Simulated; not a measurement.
# LaCuSeO, relaxed

The start is LaCuSeO, a database structure at a slightly changed volume. Where does it settle when we relax cell and atoms at 20 GPa, and what is it like there?

Computed, not measured: unnamed code, DFT, PBE, no spin polarisation, plane waves, PAW.

### 1 The structure

It takes space group P4/nmm (No. 129, tetragonal). The conventional cell has a = 4.087 Å, b = 4.087 Å, c = 8.840 Å, α = 90.00°, β = 90.00°, γ = 90.00°. Cu (site symmetry -4m2) is surrounded by 4 Se at 2.54 Å and 4 Cu at 2.89 Å. La (site symmetry 4mm) is surrounded by 4 O at 2.39 Å. Se (site symmetry 4mm) is surrounded by 4 Cu at 2.54 Å. O (site symmetry -4m2) has 4 La at 2.39 Å as nearest neighbours.

Its coordinates follow in the input file.

It starts from an earlier solution of the starting cell (checkpoint.read).

### 2 The walk to rest

Input file input.yaml:

```yaml
crystal:
  lattice:
    - [4.086784, 0.0, 0.0]
    - [0.0, 4.086784, 0.0]
    - [0.0, 0.0, 8.840035]
  atoms:
    - { symbol: Cu, position: [0.25, 0.75, 0.5] }
    - { symbol: Cu, position: [0.75, 0.25, 0.5] }
    - { symbol: La, position: [0.25, 0.25, 0.1398] }
    - { symbol: La, position: [0.75, 0.75, 0.8602] }
    - { symbol: Se, position: [0.25, 0.25, 0.6698] }
    - { symbol: Se, position: [0.75, 0.75, 0.3302] }
    - { symbol: O, position: [0.25, 0.75, 0.0] }
    - { symbol: O, position: [0.75, 0.25, 0.0] }
  symmetry: { tolerance: 0.0003 }
kpoints:
  mp_grid: { grid: [6, 6, 4], shift: [0, 0, 0] }
magnetization:
  spin_polarized: false
scf:
  occupations: { method: fermi_dirac }
  lower_state_search: "off"
hamiltonian:
  pseudopotentials: { kind: paw }
  xc: pbe
basis:
  ecutwfc: 420
  fft_grid_basis: typed
relax:
  max_steps: 60
  cell: { p_target: 20.0 }
  f_tol: 0.03
output:
  forces: true
  stress: true
  eigenvalues: true
  bader: true
  populations: true
  elf: true
  write_potential: true
  volumetric_format: npy
  dos:
    e_range: [-12, 8]
    de: 0.05
    projected: { site_lists: { Cu: [Cu], La: [La], O: [O], Se: [Se] } }
  write_density: true
checkpoint:
  read: saved_state
```

Run with:

```sh
> dft run input.yaml --threads 2 --pin off --max-ram 2560MiB --backend cpu --events-out ev --progress --plain --runs-dir out
```

**Question.** What will these runs give? Wanted: moves; largest move; cell; volume; pressure at the end; gap; Bader charges.

As calculated:

| quantity | value |
| --- | --- |
| moves | 6 |
| largest move | 0.11 Å (La) |
| space group (0.01 Å), before / after | P4/nmm / P4/nmm |
| cell | a = 3.923 Å, b = 3.923 Å, c = 7.972 Å, α = 90.00°, β = 90.00°, γ = 90.00° |
| volume | 15.34 Å³/atom (-16.9 %) |
| pressure at the end | 20.01 GPa |
| gap (mesh) | 1.18 eV, direct |
| Bader charges | Cu +0.24, La +1.88, Se -0.85, O -1.27 e |

In words: The volume shrank by 16.9 %, and the largest move of an atom is 0.11 Å apart from the change of the cell. The run held to 16 symmetry operations, so a lower structure without them is not ruled out. The levels show a gap of 1.18 eV, direct at the points sampled; within 0.7 eV of the edges the states project mainly on Se p (49 %) and Cu d (34 %) below and La d (39 %), La f (23 %) and Cu s (13 %) above. A semilocal functional usually gives too small a gap. La loses most charge (+1.88 e on average) and O gains most (-1.27 e).

Run time: the run behind this (8 atoms in its input) took 2.6 min of wall time on 2 threads of Arm Neoverse V1, with a peak memory of 0.63 GiB. The host was shared, and the program was a development build.
